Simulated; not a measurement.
**Fe on an Al site in AlN**

These are results of an electronic-structure code, DFT PBE, scalar-relativistic, plane waves, PAW, not measurements. (420 eV cutoff, 1×1×1 k-mesh, Gaussian smearing of 0.01 eV, collinear spin)

Host crystal, relaxed:

```xyz
4
Lattice="3.1302 0.0000 0.0000 -1.5651 2.7108 0.0000 0.0000 0.0000 5.0180" Properties=species:S:1:pos:R:3 pbc="T T T"
Al    1.5651    0.9036    2.5052
Al    0.0000    1.8072    5.0142
N     1.5651    0.9036    4.4197
N     0.0000    1.8072    1.9107
```

Supercell of 36 atoms, rows in host cell vectors: -1 1 -1; 2 1 -1; -1 -2 -1. Atoms relax at the host's cell from a start displaced at random by 0.06 Å near the defect, so other minima may exist. The cell is small, so energies carry finite-size errors of tenths of an eV. The zone centre alone is far too coarse a mesh for this cell, so the numbers show that error and aren't the defect's converged properties. The host's Kohn–Sham gap is 4.03 eV.

Defect: Fe on an Al site, charge -1.

Command:

```bash
dft run input.yaml --threads 4 --pin off --max-ram 8192MiB --backend cpu --events-out ev --progress --plain --runs-dir out
```

The input:

```yaml
crystal:
  lattice:
    - [-4.6953126627, 2.7108400297, -5.0180433267]
    - [4.6953126627, 2.7108400297, -5.0180433267]
    - [0.0, -5.4216800595, -5.0180433267]
  atoms:
    - { symbol: Fe, position: [0.0502014031, 0.0553822566, 0.3907377843], spin: 4.0 }
    - { symbol: Al, position: [0.3890186424, 0.0567531377, 0.0552346052] }
    - { symbol: Al, position: [0.7208407229, 0.3899937362, 0.3901718164] }
    - { symbol: Al, position: [0.3890255215, 0.7218138995, 0.3901719299] }
    - { symbol: Al, position: [0.055772291, 0.3899993553, 0.055237718] }
    - { symbol: Al, position: [0.7208411138, 0.0567521295, 0.7234164658] }
    - { symbol: Al, position: [0.3892225724, 0.3901928139, 0.7236157724] }
    - { symbol: Al, position: [0.7226190288, 0.7235970746, 0.0570150002] }
    - { symbol: Al, position: [0.0557846588, 0.7218163444, 0.7234196948] }
    - { symbol: Al, position: [0.1113209735, 0.777180407, 0.1105934648] }
    - { symbol: Al, position: [0.4447323949, 0.7788049061, 0.779118356] }
    - { symbol: Al, position: [0.7762005929, 0.112285416, 0.1105899059] }
    - { symbol: Al, position: [0.4447281106, 0.4457016098, 0.1122217628] }
    - { symbol: Al, position: [0.1116812053, 0.1126621811, 0.7800863935] }
    - { symbol: Al, position: [0.7762039597, 0.7771752777, 0.445709137] }
    - { symbol: Al, position: [0.4456967425, 0.1126513286, 0.4460683376] }
    - { symbol: Al, position: [0.7778272138, 0.4457058852, 0.779122449] }
    - { symbol: Al, position: [0.1116791846, 0.4466724608, 0.4460726795] }
    - { symbol: "N", position: [0.9154920209, 0.9274776755, 0.2573765518] }
    - { symbol: "N", position: [0.261271841, 0.9283100761, 0.9289290582] }
    - { symbol: "N", position: [0.5945459402, 0.2622409018, 0.2617194992] }
    - { symbol: "N", position: [0.2612718319, 0.5955145908, 0.2617233184] }
    - { symbol: "N", position: [0.9273271357, 0.262245127, 0.9289351525] }
    - { symbol: "N", position: [0.5945474564, 0.928305407, 0.5956614964] }
    - { symbol: "N", position: [0.2613502082, 0.2623249175, 0.5957345964] }
    - { symbol: "N", position: [0.5943666793, 0.595345161, 0.9287652356] }
    - { symbol: "N", position: [0.9273336268, 0.5955204121, 0.5956661053] }
    - { symbol: "N", position: [0.3268327583, 0.9830362133, 0.3168467772] }
    - { symbol: "N", position: [0.64903823, 0.9845683802, 0.9834323619] }
    - { symbol: "N", position: [0.9871471263, 0.3263997886, 0.3157851275] }
    - { symbol: "N", position: [0.6490454078, 0.6500136337, 0.3179897041] }
    - { symbol: "N", position: [0.316871533, 0.3178528118, 0.9845463719] }
    - { symbol: "N", position: [0.9792734049, 0.9820597036, 0.6616329972] }
    - { symbol: "N", position: [0.6501548746, 0.3178502754, 0.651270903] }
    - { symbol: "N", position: [0.9835971316, 0.6500202503, 0.9834384204] }
    - { symbol: "N", position: [0.3168816667, 0.6511229956, 0.6512707719] }
  host:
    lattice:
      - [3.1302084418, 0.0, 0.0]
      - [-1.5651042209, 2.7108400297, 0.0]
      - [0.0, 0.0, 5.0180433267]
    atoms:
      - { symbol: Al, position: [0.6666666667, 0.3333333333, 0.4992342235] }
      - { symbol: Al, position: [0.3333333333, 0.6666666667, 0.9992342235] }
      - { symbol: "N", position: [0.6666666667, 0.3333333333, 0.8807657765] }
      - { symbol: "N", position: [0.3333333333, 0.6666666667, 0.3807657765] }
total_charge: -1
basis:
  ecutwfc: 420
  xc_grid: 2
kpoints:
  mp_grid: { grid: [1, 1, 1], shift: [0.0, 0.0, 0.0] }
hamiltonian:
  xc: pbe
scf:
  occupations: { method: gaussian, width: 0.01 }
output:
  forces: true
  stress: false
  eigenvalues: true
  populations: true
  charged_corrections:
    defect_position: [0.05581081, 0.05581081, 0.38914415]
    epsilon: [[8.2951, 0.0, 0.0], [0.0, 8.2951, 0.0], [0.0, 0.0, 9.8367]]
magnetization:
  spin_polarized: true
relax:
  adjacent_minimum: "off"
  f_tol: 0.025
  max_steps: 45
```

From the output:

```
Warning: RAYON_NUM_THREADS=4 ignored (pool sized by the plan → 4); use --threads N
Crystal: 36 atoms, lattice volume = 383.225 Å³
Basis set: ecut = 420 eV, 7511 PW (Γ), exchange–correlation on 100×100×100 points (8 copies of the dense FFT grid, shifted against one another)
Bands: 117, of which v1, the nominal top of the filled ones, is band 79 counted from 1 (78 counted from 0)
Symmetry: 1 space group operations
Space group: P1 (ITA 1), of the structure as read, at distance tolerance 7.3e-5 Å
k-points: 1
relax step   1: F+E_penalty+E_count = -20563.65566898 eV  Δ(F+E_penalty+E_count) = +0.000e0 eV  max|allowed force component| = 1.488e0 eV/Å  Δτ_max = 0.0000 Å
relax step   2: F+E_penalty+E_count = -20563.87233373 eV  Δ(F+E_penalty+E_count) = -2.167e-1 eV  max|allowed force component| = 8.042e-1 eV/Å  Δτ_max = 0.0403 Å
relax step   3: F+E_penalty+E_count = -20563.94649138 eV  Δ(F+E_penalty+E_count) = -7.416e-2 eV  max|allowed force component| = 2.983e-1 eV/Å  Δτ_max = 0.0729 Å
relax step   4: F+E_penalty+E_count = -20563.95882287 eV  Δ(F+E_penalty+E_count) = -1.233e-2 eV  max|allowed force component| = 4.333e-2 eV/Å  Δτ_max = 0.0237 Å
relax step   5: F+E_penalty+E_count = -20563.95949927 eV  Δ(F+E_penalty+E_count) = -6.764e-4 eV  max|allowed force component| = 1.939e-2 eV/Å  Δτ_max = 0.0042 Å
relax step   6: F+E_penalty+E_count = -20563.95958739 eV  Δ(F+E_penalty+E_count) = -8.812e-5 eV  max|allowed force component| = 1.266e-2 eV/Å  Δτ_max = 0.0032 Å
relax step   7: F+E_penalty+E_count = -20563.95962816 eV  Δ(F+E_penalty+E_count) = -4.077e-5 eV  max|allowed force component| = 4.312e-3 eV/Å  Δτ_max = 0.0033 Å
SCF converged after 9 iterations
Free energy (F): -20563.959628 eV
E sigma→0 (E₀):  -20563.959628 eV
Fermi energy:    10.140490 eV
```

The relaxation gained 0.30 eV in 7 steps. Time: 31 s on 4 threads of Intel(R) Xeon(R) Processor @ 2.70GHz (shared host), peak memory 0.67 GiB.